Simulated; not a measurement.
LaS:

```
La S
1.0
     0.00000    2.92700    2.92700
     2.92700    0.00000    2.92700
     2.92700    2.92700    0.00000
La S
1 1
Direct
  0.00000 0.00000 0.00000
  0.50000 0.50000 0.50000
```

```yaml
Program: an electronic-structure code
Task: single point
Functional: PBEsol
Potentials_or_basis: all-electron LAPW, scalar-relativistic
Cutoff: 168 eV (chosen from the basis error)
Basis_error_allowed: 0.001 eV/atom
k_mesh: 8 × 8 × 8
Occupations: fermi-dirac, width 0.05 eV
Spin: no spin polarisation
```

On this cell: pressure -2.0 GPa; largest force zero by symmetry; band gap on the k mesh none (metal or under the smearing width).

The same run follows on a disturbed copy (atoms moved at random, drawn with an rms of 0.05 Å):

```
La S
1.0
     0.00000    2.92700    2.92700
     2.92700    0.00000    2.92700
     2.92700    2.92700    0.00000
La S
1 1
Direct
  0.99622 0.01299 0.99032
  0.51666 0.49436 0.49167
```

Q: What does the disturbed cell give?

A: The energy (extrapolated to zero smearing) moves by +10.5 meV/atom; pressure -1.8 GPa; largest force 0.513 eV/Å; band gap on the k mesh none (metal or under the smearing width).

Forces on the atoms (eV/Å):
```
La  -0.318  0.402  0.033
S    0.318 -0.402 -0.033
```

Stress tensor (GPa, compression positive):
```
-1.81  0.08  0.01
 0.08 -1.69 -0.01
 0.01 -0.01 -2.01
```

Run times: of two timed runs behind this (PBEsol single point; inputs of 2 atoms), the shorter took 2.7 s of wall time and the longer 30 s, on 2 threads of Arm Neoverse V2. Launch command: `dft run input.yaml --threads 2 --pin off --max-ram 6144MiB --backend cpu --events-out ev --progress --plain --runs-dir out`. The hosts were shared with other jobs. The program was a development build.
